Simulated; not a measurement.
TiNb under changes of volume

One of the cells (17.673 Å³/atom); the others are scaled copies at fixed shape and fractional positions:

```
Nb Ti
1.0
     1.64100   -2.31805    0.00000
     1.64100    2.31805    0.00000
     0.00000    0.00000    4.64595
Nb Ti
1 1
Direct
  0.00000 0.00000 0.00000
  0.50000 0.50000 0.50000
```

The cell comes from a database or a generator and needn't be the stable form of this composition.

```yaml
Program: an electronic-structure code
Functional: LDA
Potentials_or_basis: all-electron LAPW, scalar-relativistic
Cutoff: 227 eV (chosen from the basis error)
Basis_error_allowed: 0.001 eV/atom
k_mesh: 10 × 10 × 6
Occupations: fermi-dirac, width 0.05 eV
Spin: no spin polarisation
```

```tsv
volume (Å³/atom)	energy over the lowest point (meV/atom)	pressure (GPa)
16.612	0.00	-1.8
16.966	7.71	-4.8
17.319	?	?
17.673	41.25	-10.0
18.026	66.00	-12.2
18.380	95.43	-14.2
18.733	129.13	-16.1
```

**Question.** What does the run at 17.319 Å³/atom give?

**Answer.** Energy over the lowest point 21.65 meV/atom; pressure -7.5 GPa.

Worked out: A Birch-Murnaghan fit of order 3 (a polynomial in V^(-2/3)) to the other rows has its minimum at 16.39 Å³/atom, just outside them, with B0 = V·E''(V) = 153 GPa and B' = 3.4 at fixed shape and positions, which overstates the stiffness. It gives 21.63 meV/atom at 17.319 Å³/atom, against the run's 21.65, and -dE/dV = -7.6 GPa, against -7.5.

Energies are extrapolated to zero smearing.

Cost: 7 timed runs behind this (LDA single point; inputs of 2 atoms) needed 22 to 24 s of wall time each (median 23 s), on one thread of Intel Xeon Platinum 8375C (Ice Lake). Launch command: `dft run input.yaml --threads 1 --pin off --max-ram 3072MiB --backend cpu --events-out ev --progress --plain --runs-dir out`. The hosts were shared, so the times are rough. The program was a development build.
